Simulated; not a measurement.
The system is FeSi2 (Linzhiite).

```xyz
3
Lattice="2.6840 0.0000 0.0000 0.0000 2.6840 0.0000 0.0000 0.0000 5.1280" Properties=species:S:1:pos:R:3 pbc="T T T"
Fe    0.0000    0.0000    0.0000
Si    1.3420    1.3420    3.7434
Si    1.3420    1.3420    1.3846
```

- Program: an electronic-structure code
- Task: single point
- Functional: PBE
- Potentials or basis: all-electron LAPW, scalar-relativistic
- Cutoff: 288 eV (chosen from the basis error)
- Basis error allowed: 0.001 eV/atom
- k mesh: 10 × 10 × 5
- Occupations: fermi-dirac, width 0.05 eV
- Spin: collinear spin, ferromagnetic start
- Starting moments: [3.0, 0.0, 0.0] μB

On this cell: pressure 3.7 GPa; largest force 0.460 eV/Å; net moment 0.11 μB per cell; site moments Fe +0.11; Si -0.00 μB; band gap on the k mesh none (metal or under the smearing width).

The same run follows on a disturbed copy (atoms moved at random, drawn with an rms of 0.05 Å):

```
Fe Si
1.0
     2.68400    0.00000    0.00000
     0.00000    2.68400    0.00000
     0.00000    0.00000    5.12800
Fe Si
1 2
Cartesian
  -0.0445 -0.0251 -0.0213
  1.3811 1.3652 3.7607
  1.3138 1.3145 1.3726
```

**Question.** What does the disturbed cell give?

**Answer.** The energy (extrapolated to zero smearing) moves by +17.1 meV/atom; pressure 4.8 GPa; largest force 1.293 eV/Å; net moment 0.12 μB per cell; site moments Fe +0.13; Si -0.00 μB; band gap on the k mesh none (metal or under the smearing width).

Forces in eV/Å, atoms in the order of the input:
```
Fe   0.503  0.245  0.424
Si  -0.481 -0.291 -1.165
Si  -0.022  0.046  0.741
```

Stress tensor (GPa, compression positive):
```
5.81 0.38 1.81
0.38 5.92 1.32
1.81 1.32 2.72
```

Caveats: the starting moments weren't kept.

Time and hardware: of two timed runs behind this (PBE single point; inputs of 3 atoms), the shorter took 14 s of wall time and the longer 98 s, on 4 threads of AMD EPYC 7R13 (Zen 3). Launch command: `dft run input.yaml --threads 4 --pin off --max-ram 12288MiB --backend cpu --events-out ev --progress --plain --runs-dir out`. The hosts were shared, so the times are rough. The program was a development build.
